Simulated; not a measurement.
**Ca: what changed settings do**

The reference input for the program (plane-wave DFT with PAW):

```yaml
crystal:
  lattice:
    - [-2.2052049036, 2.2052049036, 2.19611481]
    - [2.2052049036, -2.2052049036, 2.19611481]
    - [2.2052049036, 2.2052049036, -2.19611481]
  atoms:
    - { symbol: Ca, position: [0.5, 0.5, 0.0] }
basis:
  ecutwfc: 420
kpoints:
  mp_grid: { grid: [6, 6, 6] }
hamiltonian:
  xc: pbe
scf:
  occupations: { method: gaussian, width: 0.1 }
output:
  forces: true
  stress: true
  eigenvalues: true
```

Command:

```bash
dft run input.yaml --threads 1 --pin off --max-ram 1331MiB --backend cpu --events-out ev --progress --plain --runs-dir out
```

The run converges in 6 SCF iterations on 30 irreducible k-points: pressure -0.15 GPa, no gap.

These settings were drawn at random to show what each does; none of the numbers is a converged property of the crystal. Each trial's input is given as a difference from the reference's; energies are extrapolated to zero smearing where there is one, and pressure is positive in compression. Charged cells sit in a uniform background, and their pressures hang on that convention.

**Question.** Trial 1:

```diff
 basis:
-  ecutwfc: 420
+  ecutwfc: 220
 kpoints:
-  mp_grid: { grid: [6, 6, 6] }
+  mp_grid: { grid: [2, 2, 2] }
+magnetization:
+  spin_polarized: true
+  initial_magnetization: 5.0
+  spin_locking: { lock_magnetization: hard }
```

How does this run end?

**Answer.** The run converges in 16 SCF iterations on 4 irreducible k-points: energy 37.86 eV per atom above the reference, pressure -7.20 GPa (unreliable at so low a cutoff), no gap, cell moment 5.00 μB. It warns that the cutoff lies under the recommended one, 420 eV for these potentials; that the SCF threshold is loose for the stress.

**Question.** Trial 2:

```diff
 crystal:
   lattice:
-    - [-2.2052049036, 2.2052049036, 2.19611481]
-    - [2.2052049036, -2.2052049036, 2.19611481]
-    - [2.2052049036, 2.2052049036, -2.19611481]
+    - [-2.2052049036, 2.2052049036, 2.19611481]
+    - [2.2052049036, -2.2052049036, 2.19611481]
+    - [0.0, 0.0, 4.39222962]
 hamiltonian:
-  xc: pbe
+  xc: blyp
 scf:
-  occupations: { method: gaussian, width: 0.1 }
+  occupations: { method: cold, width: 1.8 }
+  max_iter: 69
```

How does this run end?

**Answer.** The program refuses the input:

```text
Error: invalid value for `crystal.lattice`: the lattice is degenerate (Ω = 0 Å³): its volume is under 1e-10 Å³
```

Next try, with these keys changed back:

```diff
 crystal:
   lattice:
-    - [-2.2052049036, 2.2052049036, 2.19611481]
-    - [2.2052049036, -2.2052049036, 2.19611481]
-    - [0.0, 0.0, 4.39222962]
+    - [-2.2052049036, 2.2052049036, 2.19611481]
+    - [2.2052049036, -2.2052049036, 2.19611481]
+    - [2.2052049036, 2.2052049036, -2.19611481]
```

The run converges in 6 SCF iterations on 30 irreducible k-points: pressure 0.27 GPa, no gap.

**Question.** Trial 3:

```diff
+total_charge: -0.1
 scf:
+  max_iter: 20
```

How does this run end?

**Answer.** The run converges in 6 SCF iterations on 30 irreducible k-points: pressure -1.38 GPa (with the neutralising background of the charged cell), no gap.

**Question.** Trial 4:

```diff
 basis:
-  ecutwfc: 420
+  ecutwfc: 260
 kpoints:
-  mp_grid: { grid: [6, 6, 6] }
+  mp_grid: { kspacing: 1.3 }
+  band_path: { path: [[0, 0, 0], [0.5, 0, 0], [0.5, 0.5, 0.5]], npoints: 8 }
 hamiltonian:
+  dispersion: none
 scf:
-  occupations: { method: gaussian, width: 0.1 }
+  occupations: { method: gaussian, width: 0.13 }
+  n_extra_bands: 30
+  mixing: { preconditioner: none }
+  initial_density: { chi_scale: 0, normalization: atom }
+  max_iter: 30
+  convergence: { dr2_threshold: "1e-8 eV" }
```

What does the program give?

**Answer.** The run converges in 6 SCF iterations on 4 irreducible k-points: pressure -1.59 GPa, no gap. It warns that the cutoff lies under the recommended one, 420 eV for these potentials; that the SCF threshold is loose for the stress.

**Question.** Trial 5:

```diff
 kpoints:
-  mp_grid: { grid: [6, 6, 6] }
+  mp_grid: { grid: [2, 2, 2], shift: [0.5, 0.5, 0] }
```

How does this run end?

**Answer.** The run converges in 7 SCF iterations on 3 irreducible k-points: energy 28.8 meV per atom above the reference, pressure -0.15 GPa. It warns that the mesh lowers the symmetry.

Wall times, where recorded: PBE single point (5 runs), 1.8 to 5.9 s each; BLYP single point, 5.2 s. They ran on one thread (processor not recorded). Each time covers all that its run computed. The program was a development build.
